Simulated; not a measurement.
Levels of a TaAl3(0 0 1) slab: a plane-wave DFT calculation with the program.

Miller indices refer to the conventional cell of I4/mmm (No. 139), a = 3.859 Å, b = 3.859 Å, c = 8.565 Å, α = 90.00°, β = 90.00°, γ = 90.00°.

The slab has 6 planes, was cut to end in TaAl at the top (+c) and Al at the bottom, and its atoms stand where a relaxation without spin-orbit coupling left them. Listed are levels within 1.2 eV of the Fermi level, the 22 nearest at most. Weights are Löwdin projections on the datasets' atomic orbitals, as shares of the full norm: they are low for levels that spill into the vacuum or into shells that a dataset lacks. Two planes next to each face count as outer, 4 of 6 in all, so a level spread evenly over the slab has a weight near 0.67.

```
CELL_PARAMETERS angstrom
3.85917 0.00000 0.00000
0.00000 3.85917 0.00000
0.00000 0.00000 25.70616
ATOMIC_POSITIONS crystal
Al 0.50000 0.00000 0.29110
Al 0.00000 0.50000 0.29110
Ta 0.00000 0.00000 0.37179
Al 0.50000 0.50000 0.37421
Al 0.00000 0.50000 0.45768
Al 0.50000 0.00000 0.45768
Ta 0.50000 0.50000 0.53910
Al 0.00000 0.00000 0.54336
Al 0.50000 0.00000 0.62543
Al 0.00000 0.50000 0.62543
Ta 0.00000 0.00000 0.70437
Al 0.50000 0.50000 0.71875
```

Computed with an electronic-structure code, DFT PBE, scalar-relativistic, plane waves, PAW.

Cutoff 420 eV; k points 9×9×1 on the computed 12-atom cell (Γ-centred); Gaussian smearing, width 0.10 eV; no spin polarisation. A dipole correction removes the field between periodic images along c.

Run with
```bash
dft run input.yaml --threads 2 --pin off --max-ram 5632MiB --backend cpu --events-out ev --progress --plain --runs-dir out
```

89 s on 2 threads of Arm Neoverse V2, on a shared host, peak memory 0.94 GiB

Levels at X (0.500, 0.000), in eV from the Fermi level, with weights (averaged over levels within 1.5 meV, which needn't be degenerate by symmetry):
| level | outer two planes of both faces |
| --- | --- |
| -1.160 | 0.83 |
| -1.085 | 0.37 |
| -1.070 | 0.44 |
| -0.611 | 0.87 |
| -0.234 | 0.12 |
| 0.269 | 0.70 |
| 0.471 | 0.88 |
| 0.961 | 0.71 |

Levels at Γ (0.000, 0.000), in eV from the Fermi level, with weights (averaged over levels within 1.5 meV, which needn't be degenerate by symmetry):
| level | levels within 1.5 meV | outer two planes of both faces |
| --- | --- | --- |
| -1.135 | 1 | 0.84 |
| -1.091 | 2 | 0.59 |
| -0.976 | 1 | 0.40 |
| -0.519 | 1 | 0.79 |
| 0.168 | 1 | 0.93 |
| 0.435 | 1 | 0.04 |
| 0.491 | 2 | 0.57 |
| 0.951 | 1 | 0.97 |
| 1.083 | 2 | 0.52 |

Levels at M (0.500, 0.500), in eV from the Fermi level, with weights (averaged over levels within 1.5 meV, which needn't be degenerate by symmetry):
```tsv
level	levels within 1.5 meV	outer two planes of both faces
-0.696	2	0.98
-0.043	2	0.96
0.441	1	0.67
0.899	1	0.34
1.114	1	0.89
```

Bands cross the Fermi level. With 6 planes the outer ones are most of the slab, so weights don't single out surface states. The work function of the top face is 4.44 eV. Spin-orbit coupling is left out, which matters for the bands of heavy elements.
